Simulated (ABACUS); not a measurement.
# ZrO2 (P2_1/c) in ABACUS: reference runs

How does ZrO2 come out in PBE? The cell is run as given and disturbed.

Everything below comes from runs of ABACUS 3.10.1. Logs are shortened: lines on timing, memory, paths and dates and some standing lists are left out, and cuts for length are marked.

## 1. The structure

The structure is monoclinic, space group P2_1/c (No. 14). The conventional cell has a = 5.149 Å, b = 5.202 Å, c = 5.323 Å, α = 90.00°, β = 99.16°, γ = 90.00°. Zr (site symmetry 1) has 7 O at 2.05 to 2.27 Å as nearest neighbours. Around O (site symmetry 1) lie 3 Zr at 2.05 to 2.16 Å. O (site symmetry 1) is surrounded by 4 Zr at 2.15 to 2.27 Å.

## 2. Single point, PBE

The input, INPUT:

```
INPUT_PARAMETERS
suffix              ZrO2
calculation         scf
basis_type          pw
pseudo_dir          ./
symmetry            1
dft_functional      pbe
ecutwfc             84
pseudo_rcut         10
nspin               1
nbands              58
ks_solver           dav
smearing_method     fd
smearing_sigma      0.00367493
scf_thr             1e-08
scf_nmax            100
mixing_type         broyden
mixing_beta         0.7
cal_force           1
cal_stress          1
kpar                4
```

The input, STRU:

```
ATOMIC_SPECIES
Zr 91.2240 Zr.upf
O 15.9990 O.upf

LATTICE_CONSTANT
1.8897261246

LATTICE_VECTORS
5.1487000000 0.0000000000 0.0000000000
0.0000000000 5.2023000000 0.0000000000
-0.8477618041 0.0000000000 5.2551587544

ATOMIC_POSITIONS
Direct

Zr
0.0
4
0.2762000000 0.4603000000 0.7090000000 1 1 1
0.7238000000 0.9603000000 0.7910000000 1 1 1
0.7238000000 0.5397000000 0.2910000000 1 1 1
0.2762000000 0.0397000000 0.2090000000 1 1 1

O
0.0
8
0.0694000000 0.1685000000 0.8463000000 1 1 1
0.9306000000 0.6685000000 0.6537000000 1 1 1
0.9306000000 0.8315000000 0.1537000000 1 1 1
0.0694000000 0.3315000000 0.3463000000 1 1 1
0.4490000000 0.7441000000 0.9792000000 1 1 1
0.5510000000 0.2441000000 0.5208000000 1 1 1
0.5510000000 0.2559000000 0.0208000000 1 1 1
0.4490000000 0.7559000000 0.4792000000 1 1 1
```

The input, KPT:

```
K_POINTS
0
Gamma
5 5 5 0 0 0
```

Potentials or basis: PseudoDojo NC SR 0.4.1 PBE standard, plane waves.

Run with:

```
OMP_NUM_THREADS=1 mpirun -np 4 abacus > log
```

running log:

```text
ABACUS v3.10.1

               Atomic-orbital Based Ab-initio Computation at UStc

 ------------------------------------------------------------------------------------

 READING GENERAL INFORMATION
                           global_out_dir = OUT.ZrO2/
                           global_in_card = INPUT
                               pseudo_dir = ./
                              orbital_dir =
                                    DSIZE = 4
                                    GSIZE = 1

 READING UNITCELL INFORMATION
                                    ntype = 2
                  lattice constant (Bohr) = 1.88973
              lattice constant (Angstrom) = 1

 READING ATOM TYPE 1
                               atom label = Zr
                      L=0, number of zeta = 1
                      L=1, number of zeta = 1
                      L=2, number of zeta = 1
             number of atom for this type = 4

 READING ATOM TYPE 2
                               atom label = O
                      L=0, number of zeta = 1
                      L=1, number of zeta = 1
                      L=2, number of zeta = 1
             number of atom for this type = 8

                        TOTAL ATOM NUMBER = 12
DIRECT COORDINATES
    atom                   x                   y                   z     mag                  vx                  vy                  vz
taud_Zr1            0.2762000000        0.4603000000        0.7090000000  0.0000        0.0000000000        0.0000000000        0.0000000000
taud_Zr2            0.7238000000        0.9603000000        0.7910000000  0.0000        0.0000000000        0.0000000000        0.0000000000
taud_Zr3            0.7238000000        0.5397000000        0.2910000000  0.0000        0.0000000000        0.0000000000        0.0000000000
taud_Zr4            0.2762000000        0.0397000000        0.2090000000  0.0000        0.0000000000        0.0000000000        0.0000000000
taud_O1            0.0694000000        0.1685000000        0.8463000000  0.0000        0.0000000000        0.0000000000        0.0000000000
taud_O2            0.9306000000        0.6685000000        0.6537000000  0.0000        0.0000000000        0.0000000000        0.0000000000
taud_O3            0.9306000000        0.8315000000        0.1537000000  0.0000        0.0000000000        0.0000000000        0.0000000000
taud_O4            0.0694000000        0.3315000000        0.3463000000  0.0000        0.0000000000        0.0000000000        0.0000000000
taud_O5            0.4490000000        0.7441000000        0.9792000000  0.0000        0.0000000000        0.0000000000        0.0000000000
taud_O6            0.5510000000        0.2441000000        0.5208000000  0.0000        0.0000000000        0.0000000000        0.0000000000
taud_O7            0.5510000000        0.2559000000        0.0208000000  0.0000        0.0000000000        0.0000000000        0.0000000000
taud_O8            0.4490000000        0.7559000000        0.4792000000  0.0000        0.0000000000        0.0000000000        0.0000000000

                          Volume (Bohr^3) = 949.895
                             Volume (A^3) = 140.76

 Lattice vectors: (Cartesian coordinate: in unit of a_0)
              +5.1487                  +0                  +0
                   +0             +5.2023                  +0
            -0.847762                  +0            +5.25516
 Reciprocal vectors: (Cartesian coordinate: in unit of 2 pi/a_0)
            +0.194224                  -0          +0.0313322
                   -0           +0.192223                  -0
                   +0                  -0           +0.190289
 The esolver type has been set to : ksdft_pw

                PAO radial cut off (Bohr) = 10

 Read in pseudopotential file is Zr.upf
                     pseudopotential type = NC
          exchange-correlation functional = PBE
                 nonlocal core correction = 1
                        valence electrons = 12
                                     lmax = 2
                           number of zeta = 4
                     number of projectors = 6
                           L of projector = 0
                           L of projector = 0
                           L of projector = 1
                           L of projector = 1
                           L of projector = 2
                           L of projector = 2
                PAO radial cut off (Bohr) = 10

 Read in pseudopotential file is O.upf
                     pseudopotential type = NC
          exchange-correlation functional = PBE
                 nonlocal core correction = 1
                        valence electrons = 6
                                     lmax = 2
                           number of zeta = 2
                     number of projectors = 5
                           L of projector = 0
                           L of projector = 0
                           L of projector = 1
                           L of projector = 1
                           L of projector = 2
     initial pseudo atomic orbital number = 72

 SETUP THE ELECTRONS NUMBER
            electron number of element Zr = 12
      total electron number of element Zr = 48
             electron number of element O = 6
       total electron number of element O = 48
            AUTOSET number of electrons:  = 96
                           occupied bands = 48
                                   NBANDS = 58
                                   NLOCAL = 108

%%%%%%%%%%%%%%%%%%%%%%%%%%%%%%%%%%%%%%%%%%%%%%%%%%%%%%%%%%%%%%%%%%%%%%%%%%%%%%%%%%%%%%%%%%%%%%%%%%%%%%%%%%
 Warning: the number of valence electrons in pseudopotential > 4 for Zr: [Kr] 4d2 5s2
 Pseudopotentials with additional electrons can yield (more) accurate outcomes, but may be less efficient.
 If you're confident that your chosen pseudopotential is appropriate, you can safely ignore this warning.
%%%%%%%%%%%%%%%%%%%%%%%%%%%%%%%%%%%%%%%%%%%%%%%%%%%%%%%%%%%%%%%%%%%%%%%%%%%%%%%%%%%%%%%%%%%%%%%%%%%%%%%%%%

 SETUP THE PLANE WAVE BASIS
 energy cutoff for charge/potential (unit:Ry) = 336
            fft grid for charge/potential = [ 60, 60, 60 ]
                        fft grid division = [ 1, 1, 1 ]
        big fft grid for charge/potential = [ 60, 60, 60 ]
                                     nbxx = 216000
                                     nrxx = 216000
[... 74 lines left out ...]
(for reciprocal lattice: )
                             BRAVAIS TYPE = 12
                     BRAVAIS LATTICE NAME = 12. Monoclinic P (simple)
                                    ibrav = 12
                       right hand lattice = 1
(for k-lattice: )
                             BRAVAIS TYPE = 12
                     BRAVAIS LATTICE NAME = 12. Monoclinic P (simple)
                                    ibrav = 12
                       right hand lattice = 1
                        ROTATION MATRICES = 4
                               nkstot_ibz = 39
K-POINTS REDUCTION ACCORDING TO SYMMETRY
     IBZ    DIRECT_X    DIRECT_Y    DIRECT_Z  WEIGHT  ibz2bz
       1  0.00000000  0.00000000  0.00000000  0.0080       0
       2  0.20000000  0.00000000  0.00000000  0.0160       1
       3  0.40000000  0.00000000  0.00000000  0.0160       2
       4  0.00000000  0.20000000  0.00000000  0.0160       5
       5  0.20000000  0.20000000  0.00000000  0.0320       6
       6  0.40000000  0.20000000  0.00000000  0.0320       7
[... 22 lines left out ...]
      29 -0.20000000  0.00000000  0.40000000  0.0160      54
      30  0.00000000  0.20000000  0.40000000  0.0320      55
[... 9 further k points ...]

                               nkstot now = 39
[... K-POINTS DIRECT COORDINATES: 39 rows ...]

           k-point number in this process = 10
       minimum distributed K point number = 9
[... stars of the k points ...]

[... K-POINTS CARTESIAN COORDINATES: 10 rows ...]

[... K-POINTS DIRECT COORDINATES: 10 rows ...]

 SETUP PLANE WAVES FOR WAVE FUNCTIONS
     energy cutoff for wavefunc (unit:Ry) = 84
              fft grid for wave functions = [ 60, 60, 60 ]
                    number of plane waves = 13881
                         number of sticks = 685

 PARALLEL PW FOR WAVE FUNCTIONS
     PROC   COLUMNS(POT)             PW
        1            685          13881
 --------------- sum -------------------
        1            685          13881

 SETUP NONLOCAL PSEUDOPOTENTIALS IN PLANE WAVE BASIS
 Zr non-local projectors:
 projector 1 L=0
 projector 2 L=0
 projector 3 L=1
 projector 4 L=1
 projector 5 L=2
 projector 6 L=2
 O non-local projectors:
 projector 1 L=0
 projector 2 L=0
 projector 3 L=1
 projector 4 L=1
 projector 5 L=2
      TOTAL NUMBER OF NONLOCAL PROJECTORS = 176

 Init Non-Local PseudoPotential table :
 Init Non-Local-Pseudopotential done.

                                     npwx = 12373

 Make real space PAO into reciprocal space.
       max mesh points in Pseudopotential = 1001
     dq(describe PAO in reciprocal space) = 0.01
                                    max q = 1104

 number of pseudo atomic orbitals for Zr is 4
WARNING: norm of atomic wavefunction # 3 of atomic type Zr is 0.999918, renormalized
WARNING: norm of atomic wavefunction # 4 of atomic type Zr is 0.999492, renormalized

 number of pseudo atomic orbitals for O is 2

 -------------------------------------------
 SELF-CONSISTENT
 -------------------------------------------
                                 init_chg = atomic

 PW ALGORITHM --------------- ION=   1  ELEC=   1--------------------------------

 Density error is 4.28447590717
                          Error Threshold = 0.01
----------------------------------------------------------
     Energy           Rydberg                 eV
----------------------------------------------------------
 E_KohnSham     -669.4671799092      -9108.5682707565
 E_Harris       -656.7378006060      -8935.3761802293
 E_Fermi        0.8078976155         10.9920109712
----------------------------------------------------------
[... 111 lines left out ...]
 Density error is 9.27000941285e-10
                          Error Threshold = 3.89419609407e-11
----------------------------------------------------------
     Energy           Rydberg                 eV
----------------------------------------------------------
 E_KohnSham     -671.3128762488      -9133.6802577529
 E_KS(sigma->0) -671.3128762488      -9133.6802577529
 E_Harris       -671.3126655624      -9133.6773912177
 E_band         -26.1302223136       -355.5199134717
 E_one_elec     -128.9032466044      -1753.8186445190
 E_Hartree      122.4240591675       1665.6647769676
 E_xc           -147.7567396222      -2010.3335767643
 E_Ewald        -517.0769491898      -7035.1928134371
 E_entropy(-TS) -0.0000000000        -0.0000000000
 E_descf        0.0000000000         0.0000000000
 E_exx          0.0000000000         0.0000000000
 E_Fermi        0.8865943660         12.0627351920
----------------------------------------------------------

 charge density convergence is achieved
 final etot is -9133.6802578 eV
 EFERMI = 12.062735192 eV

 STATE ENERGY(eV) AND OCCUPATIONS    NSPIN == 1
 1/10 kpoint (Cartesian) = 0.0000 0.0000 0.0000 (12373 pws)
       1       -36.9480      0.0160000
       2       -36.8864      0.0160000
       3       -36.8782      0.0160000
       4       -36.8782      0.0160000
       5       -15.5921      0.0160000
       6       -15.5320      0.0160000
[... 350 lines left out ...]
      57        16.4933    2.10181e-40
      58        16.7897    5.59897e-43

[... levels at 4 further k points ...]

------------------------------------------------------------------------------------------
 TOTAL-FORCE (eV/Angstrom)
------------------------------------------------------------------------------------------
                       Zr1        -0.0087686633        -0.1092245009         0.0846374292
                       Zr2         0.0087686633        -0.1092245009        -0.0846374292
                       Zr3         0.0087686633         0.1092245009        -0.0846374292
                       Zr4        -0.0087686633         0.1092245009         0.0846374292
                        O1        -0.0463921291         0.0074483382        -0.0658499673
                        O2         0.0463921291         0.0074483382         0.0658499673
                        O3         0.0463921291        -0.0074483382         0.0658499673
                        O4        -0.0463921291        -0.0074483382        -0.0658499673
                        O5        -0.0192772868        -0.1112639721        -0.0301214894
                        O6         0.0192772868        -0.1112639721         0.0301214894
                        O7         0.0192772868         0.1112639721         0.0301214894
                        O8        -0.0192772868         0.1112639721        -0.0301214894
------------------------------------------------------------------------------------------

----------------------------------------------------------------
 TOTAL-STRESS (KBAR)
----------------------------------------------------------------
        43.6021283961         0.0000000000        -3.5344174830
         0.0000000000        48.4079836271         0.0000000000
        -3.5344174830         0.0000000000        42.9026060049
----------------------------------------------------------------
 TOTAL-PRESSURE: 44.970906 KBAR

 --------------------------------------------
 !FINAL_ETOT_IS -9133.6802577528960683 eV
 --------------------------------------------
```

It took 94 s on 4 MPI ranks of AMD EPYC 9R45 (Zen 5), shared host; peak memory 1.6 GiB.

What came out:

| Quantity | Value |
| --- | --- |
| Free energy | -9133.6803 eV |
| Pressure | 4.5 GPa |
| Largest force | 0.138 eV/Å |
| Band gap on the k mesh | 3.69 eV, indirect (least direct gap 3.75 eV) |

Forces in eV/Å, atoms in the order of the input:
```
Zr  -0.009 -0.109  0.085
Zr   0.009 -0.109 -0.085
Zr   0.009  0.109 -0.085
Zr  -0.009  0.109  0.085
O   -0.046  0.007 -0.066
O    0.046  0.007  0.066
O    0.046 -0.007  0.066
O   -0.046 -0.007 -0.066
O   -0.019 -0.111 -0.030
O    0.019 -0.111  0.030
O    0.019  0.111  0.030
O   -0.019  0.111 -0.030
```

Caveat: there are fewer bands than atomic start orbitals, so a level may be missed at k points of high symmetry; an odd mesh through Γ misses points on the zone boundary, where band edges often lie.

## 3. Single point, PBE (atoms moved at random, drawn with an rms of 0.05 Å)

INPUT: that of step 2 with these lines changed.

```diff
@@ -20,2 +20,4 @@
 cal_stress          1
-kpar                4
+out_chg             1
+out_pot             2
+out_elf             1
```

The input, STRU:

```
ATOMIC_SPECIES
Zr 91.2240 Zr.upf
O 15.9990 O.upf

LATTICE_CONSTANT
1.8897261246

LATTICE_VECTORS
5.1487000000 0.0000000000 0.0000000000
0.0000000000 5.2023000000 0.0000000000
-0.8477618041 0.0000000000 5.2551587544

ATOMIC_POSITIONS
Direct

Zr
0.0
4
0.2720910000 0.4609380000 0.7076580000 1 1 1
0.7246600000 0.9597830000 0.7869900000 1 1 1
0.7356560000 0.5444670000 0.2903230000 1 1 1
0.2794600000 0.0379820000 0.2089010000 1 1 1

O
0.0
8
0.0623690000 0.1591680000 0.8423150000 1 1 1
0.9292530000 0.6652220000 0.6536470000 1 1 1
0.9273590000 0.8402470000 0.1560310000 1 1 1
0.0638910000 0.3296950000 0.3489050000 1 1 1
0.4581450000 0.7529610000 0.9877010000 1 1 1
0.5501120000 0.2403460000 0.5197450000 1 1 1
0.5496690000 0.2501400000 0.0244940000 1 1 1
0.4519730000 0.7538880000 0.4810970000 1 1 1
```

KPT is that of step 2.

Potentials or basis: PseudoDojo NC SR 0.4.1 PBE standard, plane waves.

Run with:

```
OMP_NUM_THREADS=1 mpirun -np 4 abacus > log
```

running log:

```text
ABACUS v3.10.1

               Atomic-orbital Based Ab-initio Computation at UStc

 ------------------------------------------------------------------------------------

 READING GENERAL INFORMATION
                           global_out_dir = OUT.ZrO2/
                           global_in_card = INPUT
                               pseudo_dir = ./
                              orbital_dir =
                                    DSIZE = 4
                                    GSIZE = 1

 READING UNITCELL INFORMATION
                                    ntype = 2
                  lattice constant (Bohr) = 1.88973
              lattice constant (Angstrom) = 1

 READING ATOM TYPE 1
[... 792 lines left out ...]
                       Zr1         0.5968098415        -0.4292339270         0.4130126175
                       Zr2        -0.7276268215         0.1747518628         0.1430289285
                       Zr3        -1.1708528530        -0.2792800743        -0.2606952747
                       Zr4         0.1732357448         0.1513320377         0.2207801854
                        O1         0.9057704061         0.8183606371         0.0026119768
                        O2         0.3371129645        -0.1017585895         0.2522361986
                        O3         0.4900909161        -0.2113657226         0.1978877112
                        O4         0.5808751944        -0.1123305118        -0.0831532172
                        O5        -0.5651799012        -0.9953334402        -0.6888357997
                        O6        -0.2587519585         0.1687879041         0.1191990317
                        O7        -0.0638093883         0.8706346287        -0.3048933662
                        O8        -0.2976741449        -0.0545648048        -0.0111789918
------------------------------------------------------------------------------------------

----------------------------------------------------------------
 TOTAL-STRESS (KBAR)
----------------------------------------------------------------
        65.0294166642        -2.1334575838        -0.5462902615
        -2.1334575838        58.5084387864        -3.1626845232
        -0.5462902615        -3.1626845232        41.5863206992
----------------------------------------------------------------
 TOTAL-PRESSURE: 55.041392 KBAR

 --------------------------------------------
 !FINAL_ETOT_IS -9133.5060477311471914 eV
 --------------------------------------------
```

stdout:

```text
ABACUS v3.10.1

               Atomic-orbital Based Ab-initio Computation at UStc

%%%%%%%%%%%%%%%%%%%%%%%%%%%%%%%%%%%%%%%%%%%%%%%%%%%%%%%%%%%%%%%%%%%%%%%%%%%%%%%%%%%%%%%%%%%%%%%%%%%%%%%%%
 Warning: the number of valence electrons in pseudopotential > 4 for Zr: [Kr] 4d2 5s2
[... 38 lines left out ...]
 TOTAL-STRESS (KBAR)
----------------------------------------------------------------
        65.0294166642        -2.1334575838        -0.5462902615
        -2.1334575838        58.5084387864        -3.1626845232
        -0.5462902615        -3.1626845232        41.5863206992
----------------------------------------------------------------
 TOTAL-PRESSURE: 55.041392 KBAR
```

It took 2.9 min on 4 MPI ranks of AMD EPYC 9R45 (Zen 5), shared host; peak memory 1.2 GiB.

What came out:

- Free energy: -9133.5060 eV
- Pressure: 5.5 GPa
- Largest force: 1.336 eV/Å
- Band gap on the k mesh: 3.84 eV, indirect (least direct gap 3.88 eV)

Forces on the atoms (eV/Å):
```
Zr   0.597 -0.429  0.413
Zr  -0.728  0.175  0.143
Zr  -1.171 -0.279 -0.261
Zr   0.173  0.151  0.221
O    0.906  0.818  0.003
O    0.337 -0.102  0.252
O    0.490 -0.211  0.198
O    0.581 -0.112 -0.083
O   -0.565 -0.995 -0.689
O   -0.259  0.169  0.119
O   -0.064  0.871 -0.305
O   -0.298 -0.055 -0.011
```

Levels at points of the mesh, in eV from the valence-band top:
```
           k point  band 45  band 46  band 47  band 48  band 49  band 50  band 51  band 52
(0.00, 0.00, 0.00)    -0.52    -0.33    -0.13     0.00     4.20     4.50     4.69     5.07
```

Caveat: there are fewer bands than atomic start orbitals, so a level may be missed at k points of high symmetry; an odd mesh through Γ misses points on the zone boundary, where band edges often lie.

## 4. Comparison with measurements

Step 2. The gap isn't set beside the deposited one, since this odd mesh misses points on the zone boundary.
